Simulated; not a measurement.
## CdTe: N on a Te site

Computed with DFT PBE, scalar-relativistic, plane waves, PAW. Run with 420 eV cutoff, 3×3×3 k-mesh, Gaussian smearing of 0.01 eV, collinear spin in charge 0 alone.

Host crystal, relaxed:

```xyz
2
Lattice="0.0000 3.3096 3.3096 3.3096 0.0000 3.3096 3.3096 3.3096 0.0000" Properties=species:S:1:pos:R:3 pbc="T T T"
Cd    0.0000    0.0000    0.0000
Te    4.9644    4.9644    4.9644
```

Supercell of 16 atoms, rows in host cell vectors: 0 -2 2; 0 0 2; -2 0 2. Atoms relax at the host's cell from a start displaced at random by 0.06 Å near the defect, so other minima may exist. The cell is small, so energies carry finite-size errors of tenths of an eV. The host's Kohn–Sham gap is 0.58 eV.

Spin-orbit coupling is left out, which matters for the bands and energies of heavy elements.

Defect: N on a Te site, charge -1.

Command:

```bash
dft run input.yaml --threads 4 --pin off --max-ram 8192MiB --backend cpu --events-out ev --progress --plain --runs-dir out
```

The input:

```yaml
crystal:
  lattice:
    - [0.0, 6.6192623122, -6.6192623122]
    - [6.6192623122, 6.6192623122, 0.0]
    - [6.6192623122, 0.0, -6.6192623122]
  atoms:
    - { symbol: Cd, position: [0.5120986925, -0.0062002416, 0.5114044304] }
    - { symbol: Cd, position: [0.4943925137, 0.4921719266, 0.4935698597] }
    - { symbol: Cd, position: [0.026721817, 0.0271687823, 0.4409069172] }
    - { symbol: Cd, position: [-0.003993608, 0.5100493732, 0.5111809565] }
    - { symbol: Cd, position: [0.4392574164, 0.0232871004, 0.0278085364] }
    - { symbol: Cd, position: [0.5122704717, 0.5096848298, -0.0047796292] }
    - { symbol: Cd, position: [-0.0323569155, -0.0428382618, -0.0405886329] }
    - { symbol: Cd, position: [0.0285307777, 0.4364844407, 0.0262466336] }
    - { symbol: "N", position: [0.1535494451, 0.1496765605, 0.1530855777] }
    - { symbol: Te, position: [0.1317847398, 0.6102192566, 0.1307733416] }
    - { symbol: Te, position: [0.6126672749, 0.1293264101, 0.1308952494] }
    - { symbol: Te, position: [0.6353276609, 0.6331136747, 0.1201333382] }
    - { symbol: Te, position: [0.131671452, 0.1295313099, 0.6115786808] }
    - { symbol: Te, position: [0.1209652686, 0.6331858725, 0.6344794985] }
    - { symbol: Te, position: [0.6353917644, 0.1187532993, 0.6345751028] }
    - { symbol: Te, position: [0.6233847803, 0.6211398142, 0.6225717517] }
  host:
    lattice:
      - [0.0, 3.3096311561, 3.3096311561]
      - [3.3096311561, 0.0, 3.3096311561]
      - [3.3096311561, 3.3096311561, 0.0]
    atoms:
      - { symbol: Cd, position: [0.0, 0.0, 0.0] }
      - { symbol: Te, position: [0.75, 0.75, 0.75] }
total_charge: -1
basis:
  ecutwfc: 420
  xc_grid: 2
kpoints:
  mp_grid: { grid: [3, 3, 3], shift: [0.0, 0.0, 0.0] }
hamiltonian:
  xc: pbe
scf:
  occupations: { method: gaussian, width: 0.01 }
output:
  forces: true
  stress: false
  eigenvalues: true
  charged_corrections:
    defect_position: [0.125, 0.125, 0.125]
    epsilon: [[12.6022, 0.0, 0.0], [0.0, 12.6022, 0.0], [0.0, 0.0, 12.6022]]
  write_density: true
  write_potential: true
  elf: true
  volumetric_format: npy
relax:
  adjacent_minimum: "off"
  f_tol: 0.025
  max_steps: 45
```

From the output:

```
Warning: RAYON_NUM_THREADS=4 ignored (pool sized by the plan → 4); use --threads N
Crystal: 16 atoms, lattice volume = 580.041 Å³
Basis set: ecut = 420 eV, 11311 PW (Γ), exchange–correlation on 128×128×128 points (8 copies of the dense FFT grid, shifted against one another)
Bands: 167, of which v1, the nominal top of the filled ones, is band 139 counted from 1 (138 counted from 0)
Symmetry: 1 space group operations
Space group: P1 (ITA 1), of the structure as read, at distance tolerance 8.3e-5 Å
k-points: 14 of 27 (time reversal used)
relax step   1: F+E_penalty+E_count = -115275.78953828 eV  Δ(F+E_penalty+E_count) = +0.000e0 eV  max|allowed force component| = 6.813e-1 eV/Å  Δτ_max = 0.0000 Å
relax step   2: F+E_penalty+E_count = -115276.10077725 eV  Δ(F+E_penalty+E_count) = -3.112e-1 eV  max|allowed force component| = 1.925e-1 eV/Å  Δτ_max = 0.1954 Å
relax step   3: F+E_penalty+E_count = -115276.21182082 eV  Δ(F+E_penalty+E_count) = -1.110e-1 eV  max|allowed force component| = 2.536e-1 eV/Å  Δτ_max = 0.1951 Å
relax step   4: F+E_penalty+E_count = -115276.29867341 eV  Δ(F+E_penalty+E_count) = -8.685e-2 eV  max|allowed force component| = 1.567e-1 eV/Å  Δτ_max = 0.1945 Å
relax step   5: F+E_penalty+E_count = -115276.37258915 eV  Δ(F+E_penalty+E_count) = -7.392e-2 eV  max|allowed force component| = 2.013e-1 eV/Å  Δτ_max = 0.1943 Å
relax step   6: F+E_penalty+E_count = -115276.47160338 eV  Δ(F+E_penalty+E_count) = -9.901e-2 eV  max|allowed force component| = 2.922e-1 eV/Å  Δτ_max = 0.1980 Å
relax step   7: F+E_penalty+E_count = -115276.59850731 eV  Δ(F+E_penalty+E_count) = -1.269e-1 eV  max|allowed force component| = 2.955e-1 eV/Å  Δτ_max = 0.1950 Å
relax step   8: F+E_penalty+E_count = -115276.68780718 eV  Δ(F+E_penalty+E_count) = -8.930e-2 eV  max|allowed force component| = 1.148e-1 eV/Å  Δτ_max = 0.1949 Å
relax step   9: F+E_penalty+E_count = -115276.73225328 eV  Δ(F+E_penalty+E_count) = -4.445e-2 eV  max|allowed force component| = 9.573e-3 eV/Å  Δτ_max = 0.1543 Å
relax step  10: F+E_penalty+E_count = -115276.73225386 eV  Δ(F+E_penalty+E_count) = -5.729e-7 eV  max|allowed force component| = 9.564e-3 eV/Å  Δτ_max = 0.0000 Å
SCF converged after 4 iterations
Free energy (F): -115276.732254 eV
E sigma→0 (E₀):  -115276.731969 eV
Fermi energy:    6.020613 eV
```

The relaxation gained 0.94 eV in 10 steps. It took 6.9 min on 4 threads of Intel(R) Xeon(R) 6975P-C (Granite Rapids), with other jobs on the host, peak memory 2.6 GiB.